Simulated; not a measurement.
# TiOs under changes of volume

One of the cells (14.609 Å³/atom); the others are scaled copies at fixed shape and fractional positions:

```
Os Ti
1.0
     3.08000    0.00000    0.00000
     0.00000    3.08000    0.00000
     0.00000    0.00000    3.08000
Os Ti
1 1
Direct
  0.00000 0.00000 0.00000
  0.50000 0.50000 0.50000
```

* Program: an electronic-structure code
* Functional: PBE
* Potentials or basis: built-in PAW
* Cutoff: 420 eV (not typed: the program's choice for these potentials)
* k mesh: 9 × 9 × 9
* Occupations: fermi-dirac, width 0.05 eV
* Spin: no spin polarisation

```csv
volume (Å³/atom),energy over the lowest point (meV/atom),pressure (GPa)
13.733,?,?
14.025,35.67,15.2
14.317,13.68,9.2
14.609,2.14,3.7
14.901,0.00,-1.2
15.193,6.35,-5.7
15.486,20.37,-9.7
```

**Question.** What does the run at 13.733 Å³/atom give?

**Answer.** Energy over the lowest point 69.40 meV/atom; pressure 22.0 GPa.

Worked out: A Birch-Murnaghan fit of order 3 (a polynomial in V^(-2/3)) to the other rows has its minimum at 14.82 Å³/atom with B0 = V·E''(V) = 242 GPa and B' = 4.3. It gives 69.28 meV/atom at 13.733 Å³/atom, against the run's 69.40, and -dE/dV = 21.9 GPa, against 22.0.

Energies are extrapolated to zero smearing.

Time and hardware: 7 timed runs behind this (PBE single point; inputs of 2 atoms) took 0.76 to 1 s of wall time each (median 0.77 s), on 2 threads of Arm Neoverse V1. Launch command: `dft run input.yaml --threads 2 --pin off --max-ram 5120MiB --backend cpu --events-out ev --progress --plain --runs-dir out`. The hosts were shared, so the times are rough. The program was a development build.
